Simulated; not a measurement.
# A series in volume per atom on LiPt

All results are calculated. Periodic Kohn-Sham DFT of a crystal at fixed atoms; pressure and stress are positive in compression; the energy is the free energy less that of spherical unpolarised free atoms; site moments are those in the method's own spheres, positive along +z.

Cell of the first row (space group P-6m2, No. 187):
```
CELL_PARAMETERS angstrom
2.69970 0.00000 0.00000
-1.34990 2.33800 0.00000
0.00000 0.00000 4.09980
ATOMIC_POSITIONS crystal
Li 0.00000 0.00000 0.50000
Pt 0.66667 0.33333 0.00000
```

Settings of every row: method all-electron LAPW; functional PBE; relativity scalar; k mesh 14x14x8; filling fermi-dirac; smearing width 0.03 eV; basis error target 0.5 meV/atom; nucleus gaussian.

Atom start moment: 0 on all atoms.

Limits: no spin-orbit coupling on heavy atoms; the cell comes from a prototype or a list of computed structures and needn't be the stable phase.

```csv
row,volume per atom (Å³),pressure (GPa),energy less free atoms (eV/atom)
1,12.939,10.352,-4.5953
2,13.279,6.117,-4.6127
3,13.62,?,?
4,13.96,-0.688,-4.6235
5,14.301,-3.401,-4.6191
```

Question: what pressure and energy less free atoms should row 3 give?

Worked fit of pressure. Take u = (V_r/V)^(2/3) − 1 with V_r = 13.62 Å³ an atom, which is twice the finite (Eulerian) strain; such expansions in the strain, on which the Birch-Murnaghan equation of state is built, carry the rest volume and the bulk modulus. The shown rows have u = 0.03479, 0.01705, -0.0163, -0.032. Least squares give pressure = 2.4542 + 203.969 × u + 659.75 × u² GPa; a straight line predicts inner rows, each left out in turn, worse (root mean square 0.43 against 0.017 GPa). The rows lie off it by 0.003, -0.007, 0.007, -0.004 (root mean square 0.0055 GPa). The pressure vanishes at u = -0.0125, or V = 13.88 Å³ an atom, and there the bulk modulus at fixed shape and fractions is B = −V dP/dV = (2/3)(1 + u) dP/du = 123 GPa. Letting shape and atoms relax would as a rule lower it, by much in layered, chain or molecular crystals. The withheld row has u = 0, so the fit gives 2.4542 + 203.969 × (0) + 659.75 × (0)² = 2.454 GPa.

The calculation gave 2.463 GPa. The fit lies 0.009 GPa (0.065 % of the column's range) below it; its largest miss of a shown row is 0.007 GPa.

Worked fit of energy less free atoms. Take u = (V_r/V)^(2/3) − 1 with V_r = 13.62 Å³ an atom, which is twice the finite (Eulerian) strain; such expansions in the strain, on which the Birch-Murnaghan equation of state is built, carry the rest volume and the bulk modulus. The shown rows have u = 0.03479, 0.01705, -0.0163, -0.032. Least squares give energy less free atoms = −4.62173 + 0.3198 × u + 12.612 × u² eV/atom; a straight line predicts inner rows, each left out in turn, worse (root mean square 0.0081 against 0.00023 eV/atom). The rows lie off it by 0.0000, -0.0001, 0.0001, -0.0001. Its lowest point lies at u = -0.0127, or V = 13.88 Å³ an atom, and the curvature there gives the bulk modulus at fixed shape and fractions, B = (4/9)(1 + u)² E″(u)/V = 126 GPa. Letting shape and atoms relax would as a rule lower it, by much in layered, chain or molecular crystals. The withheld row has u = 0, so the fit gives −4.62173 + 0.3198 × (0) + 12.612 × (0)² = -4.6217 eV/atom.

The calculation gave -4.6217 eV/atom. The fit meets it to the printed digit.

Time and hardware: 5 timed runs behind this (inputs of 2 atoms) took 27 to 39 s of wall time each (median 31 s), on one thread of Intel Xeon 6975P-C (Granite Rapids). Launch command: `dft run input.yaml --threads 1 --pin off --max-ram 2048MiB --backend cpu --events-out ev --progress --plain --runs-dir out`. The hosts were shared, and the program was a development build.
